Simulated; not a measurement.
All numbers below come from DFT PBE, scalar-relativistic, plane waves, PAW. All cells share a 420 eV cutoff and Γ-centred k meshes spaced at most about 0.3 Å⁻¹ (about 0.25 or finer for metals, 2π included). No spin polarisation.

Temperature and zero-point effects are left out.

Question: Order these relaxed structures of GeF4 by energy, lowest first, with the energy over the lowest of them.
1.

```xyz
5
Lattice="-2.9154 2.9154 2.9154 2.9154 -2.9154 2.9154 2.9154 2.9154 -2.9154" Properties=species:S:1:pos:R:3 pbc="T T T"
Ge    0.0000    0.0000    0.0000
F     0.9895    0.9895    0.9895
F    -1.9260    1.9260    1.9260
F     1.9260    1.9260   -1.9260
F     1.9260   -1.9260    1.9260
```

2.

```xyz
5
Lattice="3.8101 0.0000 0.0000 0.0000 3.8101 0.0000 0.0000 0.0000 3.8101" Properties=species:S:1:pos:R:3 pbc="T T T"
Ge    1.9050    1.9050    1.9050
F     0.0000    1.9050    1.9050
F     1.9050    0.0000    1.9050
F     1.9050    1.9050    0.0000
F     0.0000    0.0000    0.0000
```

Answer: 1 (0 meV/atom), 2 (735 meV/atom). Forms: cell 1 I-43m; cell 2 Pm-3m. Counting F atoms around Ge (those within 1.25 times the shortest such distance or 1.15 times the sum of covalent radii): cell 1 has Ge 4; cell 2 has Ge 6. Origin: cell 1, reached from a cell as deposited in COD, among other starts; cell 2, invented. Shaken at random and relaxed again, cell 1 came back.

No dispersion correction is applied, so the spacing and binding between layers, chains or molecules are poorly described (I-43m), and this can change margins and order among such cells. Cells without such a test can be saddle points. Some structure types and database cells were kept out of the candidates from the start, so a known form may be missing.
